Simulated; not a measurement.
Input for the program (plane-wave DFT), Rb$_{2}$S:

```yaml
crystal:
  lattice:
    - [0.0, 3.825, 3.825]
    - [3.825, 0.0, 3.825]
    - [3.825, 3.825, 0.0]
  atoms:
    - { symbol: Rb, position: [0.25, 0.25, 0.25] }
    - { symbol: Rb, position: [0.75, 0.75, 0.75] }
    - { symbol: S, position: [0.0, 0.0, 0.0] }
basis:
  ecutwfc: 420
kpoints:
  mp_grid: { grid: [4, 4, 3], shift: [0.5, 0.5, 0] }
hamiltonian:
  xc: pbe
scf:
  occupations: { method: gaussian, width: 0.1 }
output:
  forces: true
  stress: true
  eigenvalues: true
```

Command:

```bash
dft run input.yaml --threads 1 --pin off --max-ram 1331MiB --backend cpu --events-out ev --progress --plain --runs-dir out
```

Output, shortened (HF is the Harris–Foulkes energy, dr2 the density residual in eV):

```text
Warning: crystal.symmetry: narrowed to the stabiliser of the k-point mesh — unitary ops 48 → 4; excluded 44 operations that carry a point of the 4×4×3 mesh (shift [0.5, 0.5, 0]) off the mesh (the run samples exactly the mesh kpoints.mp_grid names, as under crystal.symmetry.detect: false, and its converged state has the mesh's symmetry, not the crystal's …
Pseudopotential: Rb, paw, valence charge 9, recommended cutoff 420 eV (normal)
Pseudopotential: S, paw, valence charge 6, recommended cutoff 420 eV (normal)
Crystal: 3 atoms, lattice volume = 111.924 Å³
Basis set: ecut = 420 eV, 2133 PW (Γ), exchange–correlation on 80×80×80 points (8 copies of the dense FFT grid, shifted against one another)
Bands: 16, of which v1, the nominal top of the filled ones, is band 12 counted from 1 (11 counted from 0)
Symmetry: 4 space group operations
k-points: 16 of 48
Initial density: superposition of atomic densities, corrected by the library's trained network
SCF iter   1: HF=-7439.776899 eV  Δρ=2.52e-4  dr2=1.39e-4
SCF iter   2: HF=-7439.777454 eV  Δρ=1.26e-4  dr2=1.32e-5
SCF iter   3: HF=-7439.777529 eV  Δρ=6.48e-5  dr2=3.31e-6
SCF iter   4: HF=-7439.777560 eV  Δρ=2.84e-5  dr2=8.67e-7
SCF iter   5: HF=-7439.777567 eV  Δρ=1.12e-5  dr2=1.29e-7
SCF iter   6: F=-7439.777567 eV  HF=-7439.777567 eV  Δρ=2.50e-6  dr2=6.40e-9
SCF 1 converged in 6 iterations: F = -7439.777567 eV  dr2 = 6.40e-9
SCF converged after 6 iterations
Free energy (F): -7439.777567 eV
E sigma→0 (E₀):  -7439.777567 eV
Fermi energy:    4.782381 eV
--- Forces (eV/Å), atoms counted from 1 ---
  atom   1  Rb    -0.00001250    -0.00001250    -0.00062211
  atom   2  Rb     0.00001250     0.00001250     0.00062211
  atom   3  S     -0.00000000    -0.00000000     0.00000000
--- Stress (GPa, compression-positive) ---
        1.302652       0.003962       0.000130
        0.003962       1.302652       0.000130
        0.000130       0.000130       1.295076
  P = ⅓ Tr σ = 1.3001 GPa (13.001 kbar)
```

These settings were drawn at random to show what each does; none of the numbers is a converged property of the crystal.

Of two timed runs behind this (PBE single point; inputs of 3 atoms), the shorter took 3.2 s of wall time and the longer 4.3 s, on one thread (processor not recorded). The program was a development build.
